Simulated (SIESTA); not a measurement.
A run of SIESTA 5.4.2 is set up as follows.

Contents of MnPd.fdf:

```
SystemName                      MnPd
SystemLabel                     MnPd
NumberOfSpecies                 2
NumberOfAtoms                   8
%block ChemicalSpeciesLabel
  1  46 Pd
  2  25 Mn
%endblock ChemicalSpeciesLabel

UseStructFile                   true

%block kgrid.MonkhorstPack
    6   0   0  0.0
    0   6   0  0.0
    0   0   1  0.0
%endblock kgrid.MonkhorstPack
XC.Functional                   GGA
XC.Authors                      PBE
PAO.BasisSize                   DZP
PAO.EnergyShift                 0.003 Ry
Mesh.Cutoff                     800 Ry
Spin                            spin-orbit
%block DM.InitSpin
    1   0.000     0.00     0.00
    2   3.999    90.00    45.00
    3   0.000     0.00     0.00
    4   3.999    90.00    45.00
    5   0.000     0.00     0.00
    6   3.999    90.00    45.00
    7   0.000     0.00     0.00
    8   3.999    90.00    45.00
%endblock DM.InitSpin
WriteOrbMom                     true
OccupationFunction              FD
ElectronicTemperature           0.05 eV
Slab.DipoleCorrection           vacuum
MaxSCFIterations                200
SCF.MustConverge                false
SCF.Mixer.Method                Pulay
SCF.Mixer.Weight                0.1
SCF.Mixer.History               10
SCF.DM.Tolerance                5.0e-05
SCF.H.Tolerance                 1.0e-03 eV
WriteForces                     true
Charge.Mulliken                 end
BandLinesScale                  ReciprocalLatticeVectors
%block BandLines
    1    0.000000   0.000000   0.000000  \Gamma
   11    0.000000   0.500000   0.000000  X
   11    0.500000   0.500000   0.000000  M
   16    0.000000   0.000000   0.000000  \Gamma
    2    0.000000   0.000000   0.500000  Z
   11    0.000000   0.500000   0.500000  R
   11    0.500000   0.500000   0.500000  A
   16    0.000000   0.000000   0.500000  Z
    1    0.000000   0.500000   0.000000  X
    2    0.000000   0.500000   0.500000  R
    1    0.500000   0.500000   0.000000  M
    2    0.500000   0.500000   0.500000  A
%endblock BandLines
%block PAO.Basis
  Pd 5
  n=4 0 2
    2.822 0.000
  n=5 0 2
    8.738 0.000
  n=4 1 2
    3.234 0.000
  n=5 1 1
    8.738
  n=4 2 2
    5.877 0.000
  Mn 5
  n=3 0 2
    2.732 0.000
  n=4 0 2
    7.626 0.000
  n=3 1 2
    3.070 0.000
  n=4 1 1
    7.626
  n=3 2 2
    5.108 0.000
%endblock PAO.Basis
```

File MnPd.STRUCT_IN:

```
   3.1101250800     0.0000000000     0.0000000000
   0.0000000000     3.1101250800     0.0000000000
   0.0000000000     0.0000000000    25.8854377800
8
1  46    0.5000000000     0.5000000000     0.2897381943
2  25    0.0000000000     0.0000000000     0.3498129959
1  46    0.5000000000     0.5000000000     0.4098877975
2  25    0.0000000000     0.0000000000     0.4699625992
1  46    0.5000000000     0.5000000000     0.5300374008
2  25    0.0000000000     0.0000000000     0.5901122025
1  46    0.5000000000     0.5000000000     0.6501870041
2  25    0.0000000000     0.0000000000     0.7102618057
```

Potentials or basis: PseudoDojo 0.4 standard (PBE files, fully relativistic), DZP (energy shift 0.003 Ry; two zetas on semicore shells).

Launch:

```bash
$ siesta MnPd.fdf > MnPd.out 2>&1
```

Q: Predict the largest force.

A: 0.551 eV/Å.

Q: Predict the band gap on the k mesh.

A: None (metal or under the smearing width).

Q: Predict the net moment.

A: 17.94 μB per cell.

Forces in eV/Å, atoms in the order of the input:
```
Pd   0.000  0.000  0.258
Mn   0.000  0.000 -0.365
Pd   0.000  0.000  0.024
Mn   0.000  0.000  0.037
Pd   0.000  0.000  0.095
Mn   0.000  0.000 -0.184
Pd   0.000  0.000  0.551
Mn   0.000  0.000 -0.414
```

Caveat: the basis of atomic orbitals isn't converged, which shifts pressures, moduli and gaps.

The PBE band structure with spin-orbit coupling behind this (8 atoms in its input) took 16 min of wall time on one thread of Arm Neoverse V2. The host was shared with other jobs.
